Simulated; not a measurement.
BaO:

```
CELL_PARAMETERS angstrom
0.00000 2.75000 2.75000
2.75000 0.00000 2.75000
2.75000 2.75000 0.00000
ATOMIC_POSITIONS crystal
Ba 0.00000 0.00000 0.00000
O 0.50000 0.50000 0.50000
```

```yaml
Program: an electronic-structure code
Task: relaxation of cell and atoms
Functional: RPBE
Dispersion: D4
Potentials_or_basis: built-in PAW
Cutoff: "420 eV (not typed: the program's choice for these potentials)"
k_mesh: 8 × 8 × 8
Occupations: fermi-dirac, width 0.05 eV
Spin: no spin polarisation
```

At the start: volume 20.80 Å³/atom.

Question: Where does the relaxation end?

Answer: It ends after 6 steps and the volume is 21.64 Å³/atom (+4.1 %); space group Fm-3m (No. 225, to 0.05 Å).

Step by step:
```tsv
step	energy change (eV)	largest force (eV/Å)	volume (Å³)
1	0.0000	0.0000	41.59
2	-0.0112	0.0000	43.37
3	-0.0116	0.0000	43.21
4	-0.0148	0.0000	43.21
5	-0.0147	0.0000	43.28
6	-0.0148	0.0000	43.28
```

Final structure:
```
Ba O
1.0
     0.00000    2.78666    2.78666
     2.78666    0.00000    2.78666
     2.78666    2.78666    0.00000
Ba O
1 1
Direct
  0.00000 0.00000 0.00000
  0.50000 0.50000 0.50000
```

Caveat: the plane-wave basis is chosen anew once the cell has moved, so the energies of steps on either side of that aren't comparable; the PAW data sets come from PBE, with cores solved anew for the run's functional, which leaves a small shift of forces and pressure.

Cost: the RPBE+D4 cell relaxation behind this (2 atoms in its input) took 5.9 s of wall time on 2 threads of Intel Xeon Platinum 8259CL (Skylake/Cascade Lake), with a peak memory of 0.38 GiB. Command: `dft run input.yaml --threads 2 --pin off --max-ram 5632MiB --backend cpu --events-out ev --progress --plain --runs-dir out`. The host was shared, so the time is rough. The program was a development build.
